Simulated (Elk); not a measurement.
# Compton profiles of Ca (I4/mmm)

```yaml
crystal:
  lattice:
    - [-2.20520, 2.20520, 2.19611]
    - [2.20520, -2.20520, 2.19611]
    - [2.20520, 2.20520, -2.19611]
  atoms:
    - { symbol: Ca, position: [0.50000, 0.50000, 0.00000] }
```

Level of theory, where no other is named: PBEsol, all-electron APW+lo in Elk 11.2.3 with local patches, scalar-relativistic. k mesh 10×10×10, Fermi-Dirac smearing of 0.054 eV, RKmax 7.5. Cell and positions are as listed in the database, not relaxed. This phase needn't be the one found at ambient conditions.

The momentum density of the 10 electrons in bands (cores left out) is summed up to 8 bohr⁻¹ and integrated over planes: J(p) = ∬ ρ(p) d²p⊥, in electrons a cell per bohr⁻¹, impulse approximation, no correlation correction.

Question: What are the directional profiles (Cartesian directions)?

Answer: 

| p (bohr⁻¹) | J[x] | J[z] |
| --- | --- | --- |
| 0.00 | 5.198 | 5.204 |
| 0.25 | 4.704 | 4.703 |
| 0.50 | 3.368 | 3.365 |
| 0.75 | 2.462 | 2.462 |
| 1.00 | 1.897 | 1.897 |
| 1.25 | 1.359 | 1.359 |
| 1.50 | 0.941 | 0.941 |
| 1.75 | 0.630 | 0.630 |
| 2.00 | 0.400 | 0.400 |
| 2.25 | 0.257 | 0.257 |
| 2.50 | 0.176 | 0.176 |
| 2.75 | 0.121 | 0.121 |
| 3.00 | 0.087 | 0.087 |
| 3.25 | 0.072 | 0.072 |
| 3.50 | 0.060 | 0.060 |
| 3.75 | 0.050 | 0.050 |
| 4.00 | 0.046 | 0.046 |

Question: How many electrons have |p| along the first direction under 4 bohr⁻¹?

Answer: Twice the area under J[x] is 9.60 (the cutoff trims the planes, and the coarse grid in p adds an error of a per cent or so) of 10; the rest lies at higher momentum, in the tails that orthogonality to the cores and any tightly bound shells give, or beyond the cutoff.

Caveats: this read-out of Elk was held against a second program or published values on a few crystals only; anisotropy of a metal carries mesh noise.

Timing: the Elk run behind this took 76 s on one thread of Arm Neoverse V1. Launch command: `OMP_NUM_THREADS=1 elk`. The host was shared with other jobs, which can slow a run.
